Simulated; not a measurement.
## PbS: the effect of functional

The system is PbS.

```xyz
2
Lattice="2.0985 1.2116 3.4287 -2.0985 1.2116 3.4287 0.0000 -2.4231 3.4287" Properties=species:S:1:pos:R:3 pbc="T T T"
Pb    0.0000    0.0000   10.0863
S     0.0000    0.0000    4.8863
```

The cell is a database's computed one.

The cell isn't the ideal one: volume scaled by 0.98.

Alike in all runs:

| Item | Value |
| --- | --- |
| Program | unnamed code |
| Task | single point |
| Potentials or basis | all-electron LAPW, scalar-relativistic |
| Basis error allowed | 0.001 eV/atom |
| k mesh | 8 × 8 × 8 |
| Occupations | fermi-dirac, width 0.05 eV |
| Spin | no spin polarisation |

| functional | cutoff | gap on the mesh (eV) | pressure (GPa) | largest force (eV/Å) |
| --- | --- | --- | --- | --- |
| LDA | 182 eV (chosen from the basis error) | ? | ? | ? |
| PBEsol | 182 eV (chosen from the basis error) | 0.28 | -1.0 | 0.02 |
| r2SCAN | 181 eV (chosen from the basis error) | 0.64 | 1.2 | 0.02 |

Task: What does the run with functional LDA give?

Result: gap on the mesh 0.26 eV; pressure -2.7 GPa; largest force 0.01 eV/Å.

Caveats: spin-orbit coupling is left out, which as a rule narrows the gap of such compounds by several tenths of an eV.

A k mesh can miss the band edges.

Wall time of the runs with 2 atoms in the input: LDA single point, 14 s; PBEsol single point, 14 s; r2SCAN single point, 19 s. They ran on one thread of Intel Xeon Platinum 8488C (Sapphire Rapids). This isn't a like-for-like benchmark. The hosts were shared, so the times are rough. The program was a development build.
